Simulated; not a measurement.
## Gradients around a point defect in ZnS with nitrogen replacing S

Defect: nitrogen replacing S, cell charge -1, 32 atoms; a supercell of ZnS (wurtzite type, P6_3mc) built from a computed structure from the Materials Project (it need not be an observed phase), with the ions relaxed around the defect (PBE).

Space group P3m1 (No. 156); a = 7.6116, c = 12.4760 Å, γ = 120.00°.

| site | Wyckoff | site symmetry | x | y | z |
| --- | --- | --- | --- | --- | --- |
| Zn1 | 1a | 3m. | 0.0000 | 0.0000 | 0.0306 |
| Zn2 | 1a | 3m. | 0.0000 | 0.0000 | 0.5009 |
| Zn3 | 3d | .m. | 0.0014 | 0.5007 | 0.0034 |
| Zn4 | 3d | .m. | 0.0029 | 0.5014 | 0.4956 |
| Zn9 | 3d | .m. | 0.1426 | 0.8574 | 0.2385 |
| Zn10 | 3d | .m. | 0.1663 | 0.8337 | 0.7545 |
| Zn15 | 1c | 3m. | 0.6667 | 0.3333 | 0.2438 |
| Zn16 | 1c | 3m. | 0.6667 | 0.3333 | 0.7494 |
| N | 1a | 3m. | 0.0000 | 0.0000 | 0.1884 |
| S18 | 1a | 3m. | 0.0000 | 0.0000 | 0.6887 |
| S19 | 3d | .m. | 0.0047 | 0.5024 | 0.1896 |
| S20 | 3d | .m. | 0.0020 | 0.5010 | 0.6863 |
| S25 | 3d | .m. | 0.1648 | 0.8352 | 0.4325 |
| S26 | 3d | .m. | 0.1635 | 0.8365 | 0.9416 |
| S31 | 1c | 3m. | 0.6667 | 0.3333 | 0.4356 |
| S32 | 1c | 3m. | 0.6667 | 0.3333 | 0.9367 |

One atom of each set is listed.

Computed with an electronic-structure code: DFT, PBE, plane waves and PAW, scalar-relativistic, 420 eV cutoff, Γ-centred 3×3×2 k-points, Fermi–Dirac smearing 0.01 eV, cell charge -1.

Conventions: |V_zz| ≥ |V_yy| ≥ |V_xx|, η = (V_xx − V_yy)/V_zz, C_Q = eQV_zz/h.

Moments used: Q(14N) = 20.44 mb; Q(67Zn) = 122.0 mb; Q(33S) = -69.40 mb.

The last gradient column comes from a run on the pure host: its own cell of 4 atoms at the same lattice, PBE, 10×10×6 k-points, ions relaxed with PBE. Small differences can come from the two k-meshes.

**Question.** What gradients do the nuclei at and around the defect feel?

**Answer.** The run is not spin-polarised.

```csv
site,atoms alike,distance (Å),V_zz (10²¹ V/m²),η,C_Q (MHz),V_zz (η) in the pure host
N,1,0.00,-0.22,0.00,-0.108,S 0.24 (0.00)
Zn1,1,1.97,-8.31,0.00,-24.5,0.070 (0.00)
Zn9,3,1.98,-8.01,0.02,-23.6,0.070 (0.00)
S25,3,3.74,-1.43,0.44,2.39,0.24 (0.00)
S26,3,3.76,1.87,0.88,-3.13,0.24 (0.00)
S19,3,3.81,-1.95,0.21,3.27,0.24 (0.00)
Zn16,1,7.02,-0.33,0.00,-0.977,0.070 (0.00)
S20,3,7.29,0.47,0.08,-0.792,0.24 (0.00)
```

The nearest sites are listed, then the nearest (where missing) and the farthest of each element: 8 of 16 sites, with |V_zz| up to 2.30 on the others.

Against the pure host, among the host's own atoms, the gradient tensor moves most on Zn1 at 1.97 Å, by 8.38 along its most changed direction (V_zz from 0.070 to -8.31); on S20, the farthest listed (7.29 Å), it moves by 0.26. On Zn9 and S19 the largest value lies along another axis than in the host, so the two V_zz can't be compared directly. On Zn1 and Zn16 the defect's part outweighs the host's, and V_zz turns sign along the same axis.

The impurity has 4 Zn at 1.97–1.98 Å.

The defect repeats with the cell of 32 atoms, so it feels its images. S19, Zn16 and S20 lie about as near to a second image as to the first, so V_zz and η there (zeros too) aren't those beside a lone defect. The relaxation keeps the site symmetry 3m of the start, so the impurity can move only along its axis; a start off the site could end lower. A uniform background compensates the cell's charge. Where η is near 1 the sign of V_zz means little.

Of two timed runs behind this (inputs of 4 to 32 atoms), the shorter took 16 s of wall time and the longer 5.9 min, on one thread of Arm Neoverse V1 or Intel Xeon Platinum 8488C (Sapphire Rapids). Launch command: `dft run input.yaml --threads 1 --pin off --max-ram 3072MiB --backend cpu --events-out ev --progress --plain --runs-dir out`. The machines were shared with other jobs. The program was a development build.
